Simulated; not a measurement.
# CsPbF₃, relaxation

Launch command:

```bash
dft run input.yaml --threads 2 --pin off --max-ram 3584MiB --backend cpu --events-out ev --progress --plain --runs-dir out
```

The input file (plane waves):

```yaml
crystal:
  lattice:
    - [4.77692273, 0.0, 0.0]
    - [0.0, 4.77692273, 0.0]
    - [0.0, 0.0, 4.77692273]
  atoms:
    - { symbol: Pb, position: [0.0, 0.0, 0.0] }
    - { symbol: F, position: [0.5, 0.0, 0.0] }
    - { symbol: F, position: [0.0, 0.5, 0.0] }
    - { symbol: F, position: [0.0, 0.0, 0.5] }
    - { symbol: Cs, position: [0.5, 0.5, 0.5] }
  symmetry: { tolerance: 0.0003 }
kpoints:
  mp_grid: { grid: [6, 6, 6], shift: [0, 0, 0] }
magnetization:
  noncollinear: true
  spin_orbit: true
scf:
  occupations: { method: fermi_dirac }
  lower_state_search: "off"
hamiltonian:
  pseudopotentials: { kind: paw_fr }
  xc: pbesol
basis:
  ecutwfc: 420
  fft_grid_basis: typed
relax:
  max_steps: 60
  cell: { p_target: 0.0 }
output:
  forces: true
  stress: true
  eigenvalues: true
  bader: true
  populations: true
  elf: true
  write_potential: true
  volumetric_format: npy
  dos:
    e_range: [-12, 8]
    de: 0.05
    projected: { site_lists: { Cs: [Cs], F: [F], Pb: [Pb] } }
    method: { smearing: { sigma: 0.1, scheme: gaussian } }
  write_density: true
checkpoint:
  read: saved_state
```

Origin of the cell: a database entry, scaled a little.

The smearing width isn't typed, so it takes its default of 0.1 eV.

The saved state is a converged single point of the same cell.

Steps («new basis» is an SCF on plane waves selected anew at the same cell):

```tsv
step	ΔF (meV/atom)	max force component (eV/Å)	P (GPa)	volume (Å³)	SCF iterations	step was
1	0.0	0.000	0.99	109.00	6	accepted
2	0.1	0.000	-0.32	111.80	6	accepted
3	-0.3	0.000	-0.01	111.10	5	accepted
4	-1.4	0.000	0.09	111.10	6	new basis
5	-1.4	0.000	0.01	111.29	5	accepted
6	-1.4	0.000	0.01	111.29	5	new basis
```

Before:

Space group Pm-3m (No. 221); the run's cell has a = 4.777 Å, b = 4.777 Å, c = 4.777 Å, α = 90.00°, β = 90.00°, γ = 90.00°. Shortest distances: F–Pb 2.39 Å, F–F 3.38 Å, Cs–F 3.38 Å.

The relaxed structure.

Space group Pm-3m (No. 221); the run's cell has a = 4.810 Å, b = 4.810 Å, c = 4.810 Å, α = 90.00°, β = 90.00°, γ = 90.00°. Shortest distances: F–Pb 2.41 Å, F–F 3.40 Å, Cs–F 3.40 Å.

```yaml
crystal:
  lattice:
    - [4.81011, 0.00000, 0.00000]
    - [0.00000, 4.81011, 0.00000]
    - [0.00000, 0.00000, 4.81011]
  atoms:
    - { symbol: Pb, position: [0.00000, 0.00000, 0.00000] }
    - { symbol: F, position: [0.50000, 0.00000, 0.00000] }
    - { symbol: F, position: [0.00000, 0.50000, 0.00000] }
    - { symbol: F, position: [0.00000, 0.00000, 0.50000] }
    - { symbol: Cs, position: [0.50000, 0.50000, 0.50000] }
```

```yaml
Free_energy_lowered_by: 1.4 meV/atom
Volume_change: 2.10 %
Final_pressure: 0.01 GPa
Relaxation_steps_listed: 6
Formation_energy_elements_under_the_same_functional_gases_as_molecules_uncorrected: -2.418 eV/atom
```

Caveats: the relaxation held the start's symmetry, so the end may be a saddle point.

The run took 100 s on 2 threads of Arm Neoverse V1, on a shared host, peak memory 0.77 GiB, from a saved density.
